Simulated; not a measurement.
Computed with DFT PBE, scalar-relativistic, plane waves, PAW. All cells share a 420 eV cutoff and Γ-centred k meshes spaced at most 0.3 Å⁻¹ (0.19 for metals, 2π included).

All energies are static (0 K, no zero-point motion). Only the structures computed here compete, so a lower one can exist. Spin–orbit coupling is left out. No run is spin-polarised.

4 distinct structures were compared, and only named types are asked about.

Problem. Which is lower for TlCl, the rock salt or the caesium chloride structure, and by how much?

Solution. The rock salt structure, by 47 meV/atom. It takes 34.8 Å³/atom against 29.6.

Problem. Which is lower for TlCl, the caesium chloride or the CoSn (Tl on Co sites) structure, and by how much?

Solution. The caesium chloride structure, by 114 meV/atom. It takes 29.6 Å³/atom against 36.1.

Problem. Which is lower for TlCl, the CoSn (Tl on Co sites) or the rock salt structure, and by how much?

Solution. The rock salt structure, by 161 meV/atom. It takes 34.8 Å³/atom against 36.1.

Time and hardware: 8 of the runs behind this (inputs of 2 to 6 atoms) took 1.3 to 27 s of wall time each (median 8.1 s), on 1 to 4 threads of Arm Neoverse V1 or Intel Xeon 6975P-C (Granite Rapids), where recorded. Some hosts were shared, so the times are rough. The program was a development build.
